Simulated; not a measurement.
# CaF$_{2}$: pressure against volume

CaF$_{2}$, Pnma, a = 5.796 Å, b = 3.479 Å, c = 6.836 Å. This isn't the usual stable structure of the compound. The program: LDA, PAW, 420 eV, Γ-centred 4×6×4 mesh on 12 atoms, Gaussian smearing 0.02 eV; no spin polarisation. Shape and atoms are relaxed at each volume; pressure is positive in compression.

```
V (Å³/atom) P (GPa)
     10.107        ?
     10.452    11.92
     10.796     7.20
     11.141     3.26
     11.485     0.00
     11.830    -2.64
     12.174    -4.69
     12.634    -6.57
```

Q: Take V0 = 11.485 Å³/atom, fit the third-order Birch–Murnaghan form to the other rows, and predict the missing pressure.

A: With the Eulerian strain f = ½[(V0/V)^(2/3) − 1] and y = P/[3f(1 + 2f)^(5/2)], the form is the line y = B0 + 1.5 B0 (B0′ − 4) f. Rows (f, y): 0.03242, 104.7; 0.02105, 102.8; 0.01024, 100.9; -0.00977, 94.6; -0.01905, 90.4; -0.03079, 83.4. Means f = 0.0006833, y = 96.133; Σ(Δf)² = 0.003003, ΣΔfΔy = 0.9831; the slope is their ratio. y = 95.91 + 327.4 f GPa, so B0 = 95.9 GPa and B0′ = 4 + 2 × (327.4)/(3 × 95.91) = 6.28. At V = 10.107, f = 0.04447, y = 110.47 and P = 18.24 GPa. The run gave 17.54 GPa, so the fit is 0.70 GPa too high, 2.9 % of the span of the series, against an rms of 0.12 GPa on the fitted rows. The row lies outside the fitted range. The points of y bend away from a line: a fourth-order term fitted to them gives P = 17.24 GPa at this row's volume (the line 18.24, the run 17.54).

Wall times with 12 atoms in the input, where recorded: LDA cell relaxation, 68 s on 2 threads of virtual AMD Turin (Zen 5); LDA fixed-volume relaxation (7 runs), 1.7 to 2.8 min each on 2 threads of AMD EPYC (Zen 3). Launch command: `dft run input.yaml --threads 2 --pin off --max-ram 5120MiB --backend cpu --events-out ev --progress --plain --runs-dir out`. This isn't a like-for-like benchmark. The hosts were shared, so the times are rough. The program was a development build.
